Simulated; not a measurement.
Fe₃Ge (Pm-3m), the program, DFT, PBE, all-electron LAPW, Dirac equation with spin-orbit coupling.

Command: `dft run input.yaml --threads 2 --pin off --max-ram 6144MiB --backend cpu --events-out ev --progress --plain --runs-dir out`

```yaml
crystal:
  lattice:
    - [3.66050052, 0.0, 0.0]
    - [0.0, 3.66050052, 0.0]
    - [0.0, 0.0, 3.66050052]
  atoms:
    - { symbol: Fe, position: [0.0, 0.5, 0.5], spin: 2.1, spin_axis: [1.0, 0.0, 0.0] }
    - { symbol: Fe, position: [0.5, 0.5, 0.0], spin: 2.1, spin_axis: [1.0, 0.0, 0.0] }
    - { symbol: Fe, position: [0.5, 0.0, 0.5], spin: 2.1, spin_axis: [1.0, 0.0, 0.0] }
    - { symbol: Ge, position: [0.0, 0.0, 0.0] }
magnetization:
  noncollinear: true
  spin_orbit: true
  spin_spiral: { q: [0.5, 0.5, 0.0] }
kpoints:
  mp_grid: { grid: [8, 8, 8] }
scf:
  occupations: { method: fermi_dirac, width: 0.03 }
  max_iter: 75
  lower_state_search: "off"
hamiltonian:
  xc: pbe
  pseudopotentials: { kind: all_electron, lapw: { basis_error: 0.001 } }
output:
  eigenvalues: false
```

Task: How does this run end?

Result: The input was rejected before any iteration. The generalised Bloch theorem holds only without spin–orbit coupling.
```
Error: magnetization.spin_spiral with magnetization.spin_orbit: true — spin–orbit coupling ties the spin to the crystal's axes, so that no translation beside a turn of the spin leaves the Hamiltonian invariant and a spiral has no cell of its own; drop magnetization.spin_orbit, or run a supercell in which the spiral closes
```

The run behind this (4 atoms in its input) lasted 0.03 s of wall time on 2 threads of Arm Neoverse V1. The host was shared with other jobs. The program was a development build.
